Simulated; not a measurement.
**Two states of Cr2FeO4**

```
CELL_PARAMETERS angstrom
0.00000 4.15045 4.15045
4.15045 0.00000 4.15045
4.15045 4.15045 0.00000
ATOMIC_POSITIONS crystal
Fe 0.12500 0.12500 0.12500
Fe 0.87500 0.87500 0.87500
Cr 0.50000 0.50000 0.50000
Cr 0.00000 0.50000 0.50000
Cr 0.50000 0.50000 0.00000
Cr 0.50000 0.00000 0.50000
O 0.26265 0.26265 0.26265
O 0.28795 0.73735 0.73735
O 0.26265 0.26265 0.71205
O 0.73735 0.28795 0.73735
O 0.71205 0.26265 0.26265
O 0.73735 0.73735 0.73735
O 0.26265 0.71205 0.26265
O 0.73735 0.73735 0.28795
```

Single point with PBE, with U = 3.65 eV and J = 0.58 eV on Cr d, U = 6.77 eV and J = 0.57 eV on Fe d (atomic projectors). Cutoff 420 eV, PAW datasets, 5×5×5 Γ-centred k mesh, fermi-dirac filling (width 0.1 eV).

State A: Fe1 up, Fe2 down, Cr3 up, Cr4 down, Cr5 up, Cr6 down (collinear spin). State B: Fe1 up, Fe2 up, Cr3 up, Cr4 down, Cr5 down, Cr6 down (collinear spin).

Question: Which state is lower, and how do they differ?

Answer: State B is lower by 1.4 meV an atom at zero smearing.

```tsv
state	free energy (meV/atom)	largest moment in a small sphere (μB)	net moment (μB/cell)	gap on mesh (eV)	pressure (GPa)	largest force (eV/Å)
A	1.4	3.31	0.00	2.56	17.4	0.17
B	0.0	3.30	2.00	2.62	17.2	0.14
```

Origin: a database entry at a rescaled volume. Caveats: atoms or cell far from equilibrium; gaps of Fe, Co and Ni magnets come out low on these datasets; an odd or shifted mesh can miss the band edges, so this level's true gap may be smaller.

Timing: of two timed runs behind this (inputs of 14 atoms), the shorter took 5.3 min of wall time and the longer 7.3 min, on 2 threads (processor not recorded). The program was a development build.
